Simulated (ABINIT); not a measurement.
Crystal: LaBi.

```xyz
2
Lattice="0.0000 3.2825 3.2825 3.2825 0.0000 3.2825 3.2825 3.2825 0.0000" Properties=species:S:1:pos:R:3 pbc="T T T"
Bi    3.2825    3.2825    3.2825
La    0.0000    0.0000    0.0000
```

Base run:

```yaml
Program: ABINIT 10.8.3 (patched build)
Functional: rPW86PBE
Potentials_or_basis: JTH PAW PBE v2.0
Cutoff: 680 eV
k_mesh: 7 × 7 × 7
Occupations: fermi-dirac, width 0.05 eV
Spin: no spin polarisation
```

Its results: band gap on the k mesh none (metal or under the smearing width); pressure 5.0 GPa.

After a change of settings the same cell gave: band gap on the k mesh none (metal or under the smearing width); pressure 2.4 GPa. Which change was it?
A. functional from rPW86PBE to BP86
B. functional from rPW86PBE to LDA; potentials or basis from JTH PAW PBE v2.0 to JTH PAW LDA v2.0 sp; valence electrons from 26 to 16
C. functional from rPW86PBE to PBEsol
D. functional from rPW86PBE to WC

A.

Caveats: the PAW data sets were made with another functional, which shifts forces and pressure a little; spin-orbit coupling is left out, which moves the levels of the heavy elements.

Runs at the PBE level aren't shown here.

Cost: 8 timed runs behind this (inputs of 2 atoms) took 3.2 to 6.6 min of wall time each (median 5.1 min), on one thread of Arm Neoverse V2. Among them: LDA band structure, 3.2 min; rPW86PBE band structure, 6.6 min. Launch command: `abinit run.abi > log 2>&1`. The times give a sense of scale, and aren't a controlled comparison. The hosts were shared, so the times are rough.
